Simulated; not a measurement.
# HgF: do energies and stresses tell the same story?

Method: DFT PBE+D3(BJ), scalar-relativistic, plane waves, PAW.

Cutoff 420 eV; k points 10×10×10 on the computed 4-atom cell (Γ-centred); Gaussian smearing, width 0.02 eV; no spin polarisation.

Relaxed cell: I4/mmm, a = 3.749 Å, b = 3.749 Å, c = 10.945 Å, α = 90.00°, β = 90.00°, γ = 90.00°, 4 atoms in the primitive cell. Whether it is the stable form of this composition wasn't checked.

Energies at zero smearing and pressures from the stress tensor, at volumes with shape and atoms relaxed:
```tsv
V (Å³/atom)	E − E(first) (meV/atom)	P (GPa)
16.925	0.00	5.66
17.502	-16.71	3.75
18.079	-27.24	2.22
18.656	-32.85	0.99
19.233	-34.56	0.02
19.810	-33.17	-0.80
20.387	-29.42	-1.37
21.157	-21.64	-1.89
```

Task: Check P = −dE/dV between neighbouring volumes, and get the bulk modulus from the pressures alone.

Result: With 1 eV/Å³ = 160.2 GPa:
```tsv
middle V (Å³/atom)	−ΔE/ΔV (GPa)	mean P (GPa)
17.214	4.639	4.708
17.791	2.926	2.985
18.368	1.556	1.606
18.945	0.476	0.506
19.522	-0.387	-0.389
20.099	-1.041	-1.085
20.772	-1.621	-1.633
```

The two differ by 0.07 GPa at most. The mean of two end pressures misses the average over a step by about ΔV² P″/12, up to 0.04 GPa here; with that taken off 0.06 GPa remains, from the finite cutoff, the mesh or the relaxation's tolerance. Around V = 19.233 Å³/atom, the two neighbours give B = −V ΔP/ΔV = 19.233 × 1.79 / 1.154 = 29.8 GPa, against B0 = 28.1 GPa from the Birch–Murnaghan fit of the energies.

Spin–orbit coupling is left out, which can shift energies with elements as heavy as these.

Wall times with 4 atoms in the input, where recorded: PBE+D3(BJ) fixed-volume relaxation (7 runs), 60 s to 1.8 min each; PBE+D3(BJ) single point, 76 s; PBE+D3(BJ) cell relaxation, 93 s. They ran on one thread of Arm Neoverse V1. Launch command: `dft run input.yaml --threads 1 --pin off --max-ram 2560MiB --backend cpu --events-out ev --progress --plain --runs-dir out`. The times give a sense of scale, and aren't a controlled comparison. The hosts were shared, so the times are rough. The program was a development build.
